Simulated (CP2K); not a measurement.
Write the native input for CP2K 2026.2 that does the following.

- Task: band structure
- Functional: SCAN
- Potentials or basis: POTENTIAL_UZH Te GTH-SCAN-q6, Si GTH-SCAN-q4; TZVP-MOLOPT-SCAN-GTH basis
- Density cutoff: 9184 eV
- k mesh: 8 × 8 × 4
- Occupations: fermi-dirac, width 0.0259 eV
- Spin: no spin polarisation
- SCF solver: diagonalisation with k points
- Quickstep method: GPW
- EPS_DEFAULT: 1.0E-10
- EPS_SCF: 1.0E-6
- MAX_SCF: 100
- SCF_GUESS: ATOMIC
- k points reduced by the point group: yes
- Mesh centred on Gamma: yes
- CHOLESKY: OFF
- EPS_EIGVAL: 1.0E-7
- MIXING METHOD: BROYDEN_MIXING
- MIXING ALPHA: 0.4
- NBUFFER: 8
- NGRIDS: 5
- Basis sets: Te TZVP-MOLOPT-SCAN-GTH-q6, Si TZVP-MOLOPT-SCAN-GTH-q4
- Potentials: Te GTH-SCAN-q6 of POTENTIAL_UZH, Si GTH-SCAN-q4 of POTENTIAL_UZH
- ADDED_MOS: [12]
- Points a segment of the path (NPOINTS): 8
- Bands added on the path: 4
- REL_CUTOFF (Ry): 60 Ry
- MIXING BETA (1/bohr): 1.5 1/bohr
- CUTOFF of the grids: 675 Ry

Crystal: SiTe2.

```
Te Si
1.0
     3.80047    0.00000    0.00000
    -1.90024    3.29130    0.00000
     0.00000    0.00000    7.07909
Te Si
2 1
Cartesian
  1.9002 1.0971 1.6041
  0.0000 2.1942 5.4750
  0.0000 0.0000 0.0000
```

The cell comes from a database or a generator and needn't be the stable form of this composition.

These files were run (other wordings do the same):

site2_bands.inp

```
&GLOBAL
  PROJECT site2_bands
  RUN_TYPE ENERGY_FORCE
  PRINT_LEVEL LOW
&END GLOBAL
&FORCE_EVAL
  METHOD QS
  STRESS_TENSOR ANALYTICAL
  &DFT
    BASIS_SET_FILE_NAME BASIS_MOLOPT_UZH
    POTENTIAL_FILE_NAME POTENTIAL_UZH
    &MGRID
      CUTOFF 675
      REL_CUTOFF 60
      NGRIDS 5
    &END MGRID
    &QS
      METHOD GPW
      EPS_DEFAULT 1.0E-10
    &END QS
    &KPOINTS
      SCHEME MONKHORST-PACK 8 8 4
      GAMMA_CENTERED T
      SYMMETRY T
      SYMMETRY_BACKEND SPGLIB
    &END KPOINTS
    &SCF
      SCF_GUESS ATOMIC
      EPS_SCF 1.0E-6
      MAX_SCF 100
      ADDED_MOS 12
      CHOLESKY OFF
      EPS_EIGVAL 1.0E-7
      &DIAGONALIZATION ON
        ALGORITHM STANDARD
      &END DIAGONALIZATION
      &MIXING ON
        METHOD BROYDEN_MIXING
        ALPHA 0.4
        BETA 1.5
        NBUFFER 8
      &END MIXING
      &SMEAR ON
        METHOD FERMI_DIRAC
        ELECTRONIC_TEMPERATURE [K] 300.557
      &END SMEAR
    &END SCF
    &XC
      &XC_FUNCTIONAL
        &MGGA_X_SCAN
        &END MGGA_X_SCAN
        &MGGA_C_SCAN
        &END MGGA_C_SCAN
      &END XC_FUNCTIONAL
    &END XC
    &PRINT
      &KPOINTS ON
      &END KPOINTS
      &MULLIKEN ON
      &END MULLIKEN
      &MO ON
        ENERGIES T
        OCCUPATION_NUMBERS T
        &EACH
          QS_SCF 0
        &END EACH
        ADD_LAST NUMERIC
      &END MO
      &LOWDIN ON
      &END LOWDIN
      &HIRSHFELD ON
        SHAPE_FUNCTION DENSITY
      &END HIRSHFELD
      &BAND_STRUCTURE
        FILE_NAME bands.bs
        ADDED_MOS 4
        &KPOINT_SET
          UNITS B_VECTOR
          NPOINTS 8
          SPECIAL_POINT GAMMA 0.00000000 0.00000000 0.00000000
          SPECIAL_POINT M 0.50000000 0.00000000 0.00000000
          SPECIAL_POINT K 0.33333333 0.33333333 0.00000000
          SPECIAL_POINT GAMMA 0.00000000 0.00000000 0.00000000
          SPECIAL_POINT A 0.00000000 0.00000000 0.50000000
          SPECIAL_POINT L 0.50000000 0.00000000 0.50000000
          SPECIAL_POINT H 0.33333333 0.33333333 0.50000000
          SPECIAL_POINT A 0.00000000 0.00000000 0.50000000
        &END KPOINT_SET
        &KPOINT_SET
          UNITS B_VECTOR
          NPOINTS 8
          SPECIAL_POINT L 0.50000000 0.00000000 0.50000000
          SPECIAL_POINT M 0.50000000 0.00000000 0.00000000
        &END KPOINT_SET
        &KPOINT_SET
          UNITS B_VECTOR
          NPOINTS 8
          SPECIAL_POINT K 0.33333333 0.33333333 0.00000000
          SPECIAL_POINT H 0.33333333 0.33333333 0.50000000
        &END KPOINT_SET
      &END BAND_STRUCTURE
    &END PRINT
  &END DFT
  &SUBSYS
    &CELL
      ABC 3.8004703723 3.8004703722 7.0790864000
      ALPHA_BETA_GAMMA 90.0000000000 90.0000000000 119.9999999997
      PERIODIC XYZ
    &END CELL
    &COORD
      SCALED
      Te  0.6666666667 0.3333333333 0.2265916000
      Te  0.3333333333 0.6666666667 0.7734084000
      Si  0.0000000000 0.0000000000 0.0000000000
    &END COORD
    &KIND Te
      BASIS_SET TZVP-MOLOPT-SCAN-GTH-q6
      POTENTIAL GTH-SCAN-q6
    &END KIND
    &KIND Si
      BASIS_SET TZVP-MOLOPT-SCAN-GTH-q4
      POTENTIAL GTH-SCAN-q4
    &END KIND
    &PRINT
      &ATOMIC_COORDINATES ON
      &END ATOMIC_COORDINATES
      &CELL ON
      &END CELL
    &END PRINT
  &END SUBSYS
  &PRINT
    &FORCES ON
    &END FORCES
    &STRESS_TENSOR ON
    &END STRESS_TENSOR
  &END PRINT
&END FORCE_EVAL
```

Potentials or basis: POTENTIAL_UZH Te GTH-SCAN-q6, Si GTH-SCAN-q4; TZVP-MOLOPT-SCAN-GTH basis.

Launch:

```sh
$ OMP_NUM_THREADS=1 cp2k.psmp -i site2_bands.inp -o site2_bands.out
```

Results of the run:

```
Pressure               : 0.1 GPa
Largest force          : 0.143 eV/Å
Band gap on the k mesh : none (metal or under the smearing width)
Mulliken charges       : Te +0.02; Si -0.04 e
Hirshfeld charges      : Te -0.01; Si +0.03 e
```

Caveat: Mulliken charges move with the basis; spin-orbit coupling is left out, which moves the levels of the heavy elements; the basis of atomic orbitals isn't converged, which shifts pressures, moduli and gaps.

Run time: 65 s on 1 thread of Arm Neoverse V2, on a shared host, peak memory 0.44 GiB.
